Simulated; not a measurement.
Relaxation of MnAl

Computed with DFT PBEsol, scalar-relativistic, plane waves, PAW. Run with 420 eV cutoff, 14×14×14 k-mesh, Gaussian smearing of 0.10 eV, collinear spin.

What was changed in AlNi: Ni → Mn on all its sites, cell and atoms relaxed.

Command:

```bash
dft run input.yaml --threads 1 --pin off --max-ram 2560MiB --backend cpu --events-out ev --progress --plain --runs-dir out
```

Input:

```yaml
crystal:
  lattice:
    - [2.9086066869, 0.0, 0.0]
    - [0.0, 2.9086066869, 0.0]
    - [0.0, 0.0, 2.9086066869]
  atoms:
    - { symbol: Al, position: [0.5, 0.5, 0.5] }
    - { symbol: Mn, position: [0.0, 0.0, 0.0], spin: 1.87 }
basis:
  ecutwfc: 420
kpoints:
  mp_grid: { grid: [14, 14, 14] }
hamiltonian:
  xc: pbesol
scf:
  occupations: { method: gaussian, width: 0.1 }
output:
  forces: true
  stress: true
  eigenvalues: true
  populations: true
magnetization:
  spin_polarized: true
relax:
  adjacent_minimum: "off"
  f_tol: 0.01
  max_steps: 60
  cell: { stress_tol: 0.1 }
```

F is the free energy. Steps run on the plane waves of an earlier cell, but the last one, and at times one on the way, on a freshly chosen basis, so a repeated geometry can differ a little in energy.

Steps:

| step | F − F(1) (eV) | largest force component (eV/Å) | V (Å³/atom) | P (GPa) |
| --- | --- | --- | --- | --- |
| 1 | 0.0000 | 0.000 | 12.303 | 0.97 |
| 2 | -0.0004 | 0.000 | 12.353 | 0.28 |
| 3 | -0.0004 | 0.000 | 12.373 | 0.00 |
| 4 | -0.0004 | 0.000 | 12.373 | 0.00 |

Relaxed structure:

```xyz
2
Lattice="2.9141 0.0000 0.0000 0.0000 2.9141 0.0000 0.0000 0.0000 2.9141" Properties=species:S:1:pos:R:3 pbc="T T T"
Al    1.4571    1.4571    1.4571
Mn    0.0000    0.0000    0.0000
```

The structure is cubic, space group Pm-3m (No. 221). Conventional cell: a = 2.914 Å, b = 2.914 Å, c = 2.914 Å, α = 90.00°, β = 90.00°, γ = 90.00°. Al (site symmetry m-3m) is surrounded by 8 Mn at 2.52 Å. Mn (site symmetry m-3m) is surrounded by 8 Al at 2.52 Å.

The run converged. It took 14 s on 1 thread of Oxide Virtual Turin-like Processor (Zen 5), with other jobs on the host, peak memory 0.42 GiB.